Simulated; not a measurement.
# TiH2: vibrational, elastic and dielectric response, part 2 of 4

The task, for TiH2: find the equilibrium cell, tighten the relaxation for response calculations, get the zone-centre modes and get the elastic tensor.

DFT LDA, scalar-relativistic, plane waves, PAW. Earlier steps stand in the parts before.

## (4) Relaxing cell and atoms

File input.yaml:

```yaml
crystal:
  lattice:
    - [-1.5714794907, 1.5714794907, 2.066986846]
    - [1.5714794907, -1.5714794907, 2.066986846]
    - [1.5714794907, 1.5714794907, -2.066986846]
  atoms:
    - { symbol: Ti, position: [0.0, 0.0, 0.0] }
    - { symbol: H, position: [0.75, 0.25, 0.5] }
    - { symbol: H, position: [0.25, 0.75, 0.5] }
basis:
  ecutwfc: 420
kpoints:
  mp_grid: { grid: [18, 18, 18] }
hamiltonian:
  xc: lda
scf:
  occupations: { method: gaussian, width: 0.1 }
output:
  forces: true
  stress: true
  eigenvalues: true
relax:
  adjacent_minimum: "off"
  f_tol: 0.005
  max_steps: 80
  cell: { stress_tol: 0.05 }
```

Started as:

```
> dft run input.yaml --threads 1 --pin off --max-ram 2560MiB --backend cpu --events-out ev --progress --plain --runs-dir out
```

The program printed:

```text
Warning: RAYON_NUM_THREADS=1 ignored (pool sized by the plan → 1); use --threads N
Engine: dft, aarch64-unknown-linux-gnu
Pseudopotentials: kind: paw
Pseudopotential: Ti, paw, valence charge 12, recommended cutoff 420 eV (normal), Ti.paw
Pseudopotential: H, paw, valence charge 1, recommended cutoff 420 eV (normal), H.paw
Functional definition: SPW92
  exchange = slater_x
  correlation = pw_c
Crystal: 3 atoms, lattice volume = 20.418 Å³
Basis set: ecut = 420 eV, 395 PW (Γ)
Bands: 11, of which v1, the nominal top of the filled ones, is band 7 counted from 1 (6 counted from 0)
Symmetry: 16 space group operations
Space group: I4/mmm (ITA 139), of the structure as read, at distance tolerance 2.7e-5 Å
k-points: 480 of 5832
Non-local potential: Ti, projectors of the file, l = 0: 3, l = 1: 2, l = 2: 3, l = 3: 1
Non-local potential: H, projectors of the file, l = 0: 2, l = 1: 1
PAW form: soft (Blöchl's): semilocal exchange-correlation on the pseudo side does not see the compensation charge
PAW frozen core: Ti, regenerated for the run's functional, and the local potential with it (the file was generated under x = pbe(κ = 0.804, μ = 0.2195149727645171), c = pbe(β = 0.06672455060314922))
PAW one-centre angular grid: Ti, 590 points (default); XC on 64 Gauss nodes
PAW one-centre angular grid: H, 110 points (default); XC on 64 Gauss nodes
Initial density: superposition of atomic densities (neutral atoms: chi_scale 0, normalization atom), corrected by the library's trained network
Initial wavefunctions: pseudopotential atomic-orbital guess
Functional: x = slater, c = lda
SCF iter   1: F=—  HF=-2483.390361 eV  |F-HF|=—  |Δ(HF+E_count)|=         —  Δρ=1.37e-2  dr2=2.41e-2  ethr=1.77e-3  ⟨swp⟩=4.3  Hψ=27131  notcnv=0
preconditioner: auto → none  [metal: Δε(μ)=0.003 eV  Ē_g=7.169 eV  σ=0.100 eV  W_gap=0.02  n_scr=8 (ndim 8)  ℏωp=20.1 eV  f_vac=0.000  D(μ)=1.08/eV (n_scr^D=14)  sad-step TF]
SCF iter   2: F=—  HF=-2483.383723 eV  |F-HF|=—  |Δ(HF+E_count)|=   6.64e-3  Δρ=7.52e-3  dr2=7.14e-3  ethr=1.72e-4  ⟨swp⟩=1.0  Hψ=9120  notcnv=0
SCF iter   3: F=—  HF=-2483.381378 eV  |F-HF|=—  |Δ(HF+E_count)|=   2.34e-3  Δρ=1.73e-3  dr2=6.18e-4  ethr=5.10e-5  ⟨swp⟩=2.0  Hψ=8468  notcnv=0
SCF iter   4: F=—  HF=-2483.381164 eV  |F-HF|=—  |Δ(HF+E_count)|=   2.14e-4  Δρ=4.45e-4  dr2=1.71e-5  ethr=4.41e-6  ⟨swp⟩=2.6  Hψ=8354  notcnv=0
SCF iter   5: F=—  HF=-2483.381163 eV  |F-HF|=—  |Δ(HF+E_count)|=   7.00e-7  Δρ=6.81e-5  dr2=3.92e-7  ethr=1.22e-7  ⟨swp⟩=2.4  Hψ=6681  notcnv=0
SCF iter   6: F=-2483.381163 eV  HF=-2483.381163 eV  |F-HF|=9.73e-11  |Δ(HF+E_count)|=   6.25e-8  Δρ=5.12e-6  dr2=2.07e-9  ethr=7.14e-10  ⟨swp⟩=5.3  Hψ=23127  notcnv=0
SCF 1 converged in 6 iterations: F = -2483.381163 eV  dr2 = 2.07e-9
relax step   1: F+E_penalty+E_count = -2483.38116310 eV  Δ(F+E_penalty+E_count) = +0.000e0 eV  max|allowed force component| = 2.530e-19 eV/Å  Δτ_max = 0.0000 Å  P = -0.094 GPa  Ω = 20.418 Å³  (6 SCF iters, dr2 threshold 1.00e-7 eV, accepted)
Crystal: 3 atoms, lattice volume = 20.396 Å³
Initial density: handed on by an earlier stage of this run
Initial wavefunctions: those handed on with the density
iter 1 solved again at ethr=1.29e-7 eV; its pass at ethr=3.10e-3 eV (dr2=1.80e-5 eV) is discarded
SCF iter   1: F=—  HF=-2483.381398 eV  |F-HF|=—  |Δ(HF+E_count)|=         —  Δρ=5.46e-4  dr2=1.56e-5  ethr=1.29e-7  ⟨swp⟩=2.1  Hψ=33530  notcnv=0
preconditioner: auto → none  [metal: Δε(μ)=0.003 eV  Ē_g=7.229 eV  σ=0.100 eV  W_gap=0.02  n_scr=8 (ndim 8)  ℏωp=20.1 eV  f_vac=0.000  D(μ)=1.06/eV (n_scr^D=14)]
SCF iter   2: F=—  HF=-2483.381395 eV  |F-HF|=—  |Δ(HF+E_count)|=   2.60e-6  Δρ=2.62e-4  dr2=3.43e-6  ethr=1.12e-7  ⟨swp⟩=2.0  Hψ=5792  notcnv=0
SCF iter   3: F=—  HF=-2483.381395 eV  |F-HF|=—  |Δ(HF+E_count)|=   2.74e-8  Δρ=1.04e-4  dr2=1.96e-6  ethr=2.45e-8  ⟨swp⟩=2.1  Hψ=8031  notcnv=0
SCF iter   4: F=-2483.381395 eV  HF=-2483.381395 eV  |F-HF|=5.45e-10  |Δ(HF+E_count)|=   6.78e-7  Δρ=4.17e-6  dr2=1.24e-9  ethr=2.14e-9  ⟨swp⟩=2.9  Hψ=20308  notcnv=0
SCF 2 converged in 4 iterations: F = -2483.381395 eV  dr2 = 1.24e-9
relax step   2: F+E_penalty+E_count = -2483.38139471 eV  Δ(F+E_penalty+E_count) = -2.316e-4 eV  max|allowed force component| = 1.807e-19 eV/Å  Δτ_max = 0.0000 Å  P = +0.019 GPa  Ω = 20.396 Å³  energy of the carried Pulay correction = +3.057e-5 eV  (4 SCF iters, dr2 threshold 3.00e-7 eV, accepted)
Crystal: 3 atoms, lattice volume = 20.393 Å³
Basis set: ecut = 420 eV, 379 PW (Γ)
iter 1 solved again at ethr=9.53e-8 eV; its pass at ethr=3.10e-3 eV (dr2=1.33e-5 eV) is discarded
SCF iter   1: F=—  HF=-2483.381454 eV  |F-HF|=—  |Δ(HF+E_count)|=         —  Δρ=4.82e-4  dr2=1.11e-5  ethr=9.53e-8  ⟨swp⟩=2.1  Hψ=33716  notcnv=0
preconditioner: auto → none  [metal: Δε(μ)=0.005 eV  Ē_g=7.230 eV  σ=0.100 eV  W_gap=0.03  n_scr=8 (ndim 8)  ℏωp=20.1 eV  f_vac=0.000  D(μ)=1.01/eV (n_scr^D=12)]
SCF iter   2: F=—  HF=-2483.381452 eV  |F-HF|=—  |Δ(HF+E_count)|=   1.83e-6  Δρ=2.28e-4  dr2=2.39e-6  ethr=7.90e-8  ⟨swp⟩=1.0  Hψ=5280  notcnv=0
SCF iter   3: F=—  HF=-2483.381452 eV  |F-HF|=—  |Δ(HF+E_count)|=   3.74e-7  Δρ=3.13e-5  dr2=1.82e-7  ethr=1.71e-8  ⟨swp⟩=1.7  Hψ=5725  notcnv=0
SCF iter   4: F=-2483.381452 eV  HF=-2483.381452 eV  |F-HF|=1.29e-9  |Δ(HF+E_count)|=   6.20e-8  Δρ=4.25e-6  dr2=2.06e-9  ethr=4.45e-10  ⟨swp⟩=5.5  Hψ=23327  notcnv=0
SCF 3 converged in 4 iterations: F = -2483.381452 eV  dr2 = 2.06e-9
relax step   3: F+E_penalty+E_count = -2483.38145166 eV  Δ(F+E_penalty+E_count) = -5.695e-5 eV  max|allowed force component| = 7.228e-20 eV/Å  Δτ_max = 0.0000 Å  P = -0.025 GPa  Ω = 20.393 Å³  energy of the carried Pulay correction = +3.574e-5 eV  (4 SCF iters, dr2 threshold 6.23e-8 eV, accepted)
Initial wavefunctions: pseudopotential atomic-orbital guess (no wavefunctions were taken with the density)
iter 1 solved again at ethr=3.33e-10 eV; its pass at ethr=3.10e-3 eV (dr2=4.66e-8 eV) is discarded
SCF iter   1: F=—  HF=-2483.381421 eV  |F-HF|=—  |Δ(HF+E_count)|=         —  Δρ=2.96e-5  dr2=2.05e-8  ethr=3.33e-10  ⟨swp⟩=3.3  Hψ=43021  notcnv=0
preconditioner: auto → none  [metal: Δε(μ)=0.006 eV  Ē_g=7.230 eV  σ=0.100 eV  W_gap=0.03  n_scr=8 (ndim 8)  ℏωp=20.1 eV  f_vac=0.000  D(μ)=1.01/eV (n_scr^D=12)]
SCF iter   2: F=—  HF=-2483.381421 eV  |F-HF|=—  |Δ(HF+E_count)|=   2.75e-8  Δρ=1.47e-5  dr2=4.75e-9  ethr=1.46e-10  ⟨swp⟩=1.2  Hψ=5371  notcnv=0
SCF iter   3: F=—  HF=-2483.381421 eV  |F-HF|=—  |Δ(HF+E_count)|=   1.02e-8  Δρ=3.26e-6  dr2=1.58e-9  ethr=3.39e-11  ⟨swp⟩=2.5  Hψ=7541  notcnv=0
SCF iter   4: F=-2483.381421 eV  HF=-2483.381421 eV  |F-HF|=2.27e-12  |Δ(HF+E_count)|=  3.90e-10  Δρ=3.27e-7  dr2=4.77e-12  ethr=1.00e-12  ⟨swp⟩=4.1  Hψ=23958  notcnv=0
SCF 4 converged in 4 iterations: F = -2483.381421 eV  dr2 = 4.77e-12
relax step   4: F+E_penalty+E_count = -2483.38142079 eV  Δ(F+E_penalty+E_count) = +3.087e-5 eV  max|allowed force component| = 7.228e-20 eV/Å  Δτ_max = 0.0000 Å  P = -0.026 GPa  Ω = 20.393 Å³  stress off target by 3.22e-2 GPa  SCF on the basis re-selected at this cell (its energy is not comparable with the rows above)  (4 SCF iters)
basis re-selected at this cell: Δ(F+E_penalty+E_count) = +3.087e-5 eV, ΔP = -0.002 GPa vs the last step (what re-selecting the basis moved, of the pressure what is left beyond the Pulay correction that the steps carried, after the strain that the cell walked since its last selection, with what the two solves' SCF thresholds leave and, on support functions, any second-order correction that the steps lacked; it is no measure of the basis error at this ecutwfc). This SCF's stress stands 3.22e-2 GPa from its target on what of the cell is left free (relax.cell.stress_tol is 5.00e-2 GPa) and its largest allowed force component is 7.23e-20 eV/Å (relax.f_tol is 5.00e-3 eV/Å): within both
SCF converged after 4 iterations
Free energy (F): -2483.381421 eV
Harris-Foulkes:  -2483.381421 eV  (|F-HF|=2.27e-12)
Internal energy: -2483.376375 eV  (E = F + TS)
E sigma→0 (E₀):  -2483.378898 eV
Entropy (-TS):   -0.005046 eV (-1.682 meV/atom)
Fermi energy:    12.543644 eV
--- Per-component energies (eV) ---
  E_band       = -162.465494
  E_kinetic    = 303.978785
  E_local      = -851.993662  (includes V_loc(G=0)·N_el)
  E_nonlocal   = 14.233773
  E_hartree    = 346.194892
  E_xc         = -116.837201
  E_vxc        = -148.012349  (∫ρ·V_xc dr)
  E_paw        = -1000.112640  (= ΣΔE_a)
  E_vpaw       = -173.059510  (= ΣTr[D̂ρ^β])
  E_aug_tail   = -0.002273  (compensation charges beyond the density's cutoff)
  E_ewald      = -1179.164000
  E_core_change = 0.325950  (= ΣΔE_core)
  E_smearing   = -0.005046  (= −TS)
  E_closure    = 0.000000  (closes the sum)
  Σ components = -2483.381421   (vs F -2483.381421, Δ=0.00e0)
--- Forces (eV/Å), atoms counted from 1 ---
  atom   1  Ti    -0.00000000     0.00000000     0.00000000
  atom   2  H      0.00000000     0.00000000     0.00000000
  atom   3  H      0.00000000     0.00000000     0.00000000
  max |Σ_I F_I| component: 1.08e-19 eV/Å
--- Stress (GPa, compression-positive) ---
       -0.032164      -0.000000       0.000000
       -0.000000      -0.032164       0.000000
        0.000000       0.000000      -0.014504
  P = ⅓ Tr σ = -0.0263 GPa (-0.263 kbar)
--- Band table (eV; the first three rows and the last of 480) ---
  k-point 0: bands = ["-43.9671", "-20.3231", "-20.3231", "-20.2903", "1.8254", "12.1371", "12.1371", "12.5401", "13.5175", "13.8339", "14.4387"]
  k-point 1: bands = ["-43.9641", "-20.3392", "-20.3265", "-20.2958", "1.9294", "11.4553", "12.2006", "12.5825", "13.7768", "14.2719", "14.4182"]
  k-point 2: bands = ["-43.9556", "-20.3852", "-20.3362", "-20.3117", "2.2365", "10.4484", "12.3898", "12.7101", "13.5506", "14.4145", "15.4890"]
  k-point 479: bands = ["-43.8474", "-20.7764", "-20.5317", "-20.5317", "5.9328", "8.3259", "9.4148", "15.1560", "15.2001", "15.2001", "19.8244"]
--- Relaxed structure (3 steps of the walk, 3 accepted, 1 SCFs on fresh bases) ---
  F+E_penalty+E_count = -2483.38142079 eV   max|allowed force component| = 7.228e-20 eV/Å   (the final SCF, on the basis selected at the relaxed cell)
  cell:  # Å, volume = 20.3929 Å³
    - [-1.5765791226191685, 1.5765791226191685, 2.051099025510084]
    - [1.5765791226191685, -1.5765791226191685, 2.051099025510084]
    - [1.5765791226191685, 1.5765791226191685, -2.051099025510084]
  atoms:
    - { symbol: Ti, position: [-3.385198556522022e-70, 1.0212933925136951e-35, 1.0212933925136951e-35] }
    - { symbol: H, position: [0.75, 0.24999999999999994, 0.49999999999999994] }
    - { symbol: H, position: [0.24999999999999994, 0.75, 0.49999999999999994] }
```

Wall time 24 s (1 thread of an Arm CPU, shared host); peak memory 0.41 GiB.

The steps of the relaxation:

| step | energy from step 1 (eV/cell) | largest force component (eV/Å) | pressure (GPa) | volume (Å³) |
| --- | --- | --- | --- | --- |
| 1 | 0.0000 | 0.0000 | -0.09 | 20.42 |
| 2 | -0.0002 | 0.0000 | 0.02 | 20.40 |
| 3 | -0.0003 | 0.0000 | -0.02 | 20.39 |
| 4 | -0.0003 | 0.0000 | -0.03 | 20.39 |

Step 1 is the start. Step 4 repeats the geometry before it on a plane-wave basis chosen anew for that cell, so its energy need not be comparable with the rows above.

Lengths and angles in the start's conventional setting:

|  | before | after | change |
| --- | --- | --- | --- |
| a (Å) | 3.143 | 3.153 | +0.3 % |
| b (Å) | 3.143 | 3.153 | +0.3 % |
| c (Å) | 4.134 | 4.102 | -0.8 % |
| volume (Å³/atom) | 6.81 | 6.80 | -0.1 % |
| shortest distance (Å) | 1.881 | 1.881 | 0.0 % |
| space group (0.01 Å) | I4/mmm | I4/mmm | same |

Forces and stress were held to the start's 16 operations: a distortion of lower symmetry was not tested.

(Part 2 of 4 ends here.)
